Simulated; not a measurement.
# Cl vacancy in RbCl

These are results of an electronic-structure code, DFT PBEsol, scalar-relativistic, plane waves, PAW, not measurements. (420 eV cutoff, 2×2×2 k-mesh, shifted by half a step, Gaussian smearing of 0.01 eV, collinear spin in charge 0 alone)

Host crystal, relaxed:

```yaml
crystal:
  lattice:
    - [0.00000, 3.27015, 3.27015]
    - [3.27015, 0.00000, 3.27015]
    - [3.27015, 3.27015, 0.00000]
  atoms:
    - { symbol: Rb, position: [0.00000, 0.00000, 0.00000] }
    - { symbol: Cl, position: [0.50000, 0.50000, 0.50000] }
```

Supercell of 32 atoms, rows in host cell vectors: -1 -1 -1; -1 -1 3; -1 3 -1. Atoms relax at the host's cell, keeping the symmetry that the supercell leaves at the site. The cell is small, so energies carry finite-size errors of tenths of an eV. The host's Kohn–Sham gap is 4.90 eV. Atoms are taken from and returned to the elements' standard states. Charged cells are corrected for image charges with the computed static dielectric tensor (mean 5.4) and aligned with the host's potential at far atoms (alignment terms reach 0.18 eV; the program doubts the alignment in some charges, where it is up to 0.18 eV). No band-filling term is added, and the Fermi level counts from the host's valence band top.

Defect: Cl vacancy at (0.500, 0.500, 0.500) of the host cell.

Q: What is the formation energy of the neutral defect?

A: 4.39 eV.

Q: Does the neutral defect carry a moment, and how do its surroundings relax?

A: It changes the cell's moment by 1.00 μB. The nearest neighbours before are 6 Rb at 3.27 Å; after relaxation the atoms near the site are 6 Rb at 3.30 Å; the largest move is 0.03 Å.

Q: Charges +1, 0 were computed. Which is stable where in the gap?

A: Among the charges computed the stable one is +1 at the valence band top, changing to 0 at 4.03 eV. Levels between neighbouring charges: (+1/0) 4.03 eV.

Cost: 5 of the runs behind this took 0.98 to 37 s of wall time each (median 7.5 s), on 4 threads of Intel Xeon 6975P-C (Granite Rapids), where recorded. Among them: PBEsol single point (32 atoms), 7.5 s; PBEsol relaxation (2 runs, 31 atoms), 19 to 37 s each. Launch command of the longest: `dft run input.yaml --threads 4 --pin off --max-ram 6144MiB --backend cpu --events-out ev --progress --plain --runs-dir out`. Each time covers all that its run computed. Some machines were shared, and the program was a development build.
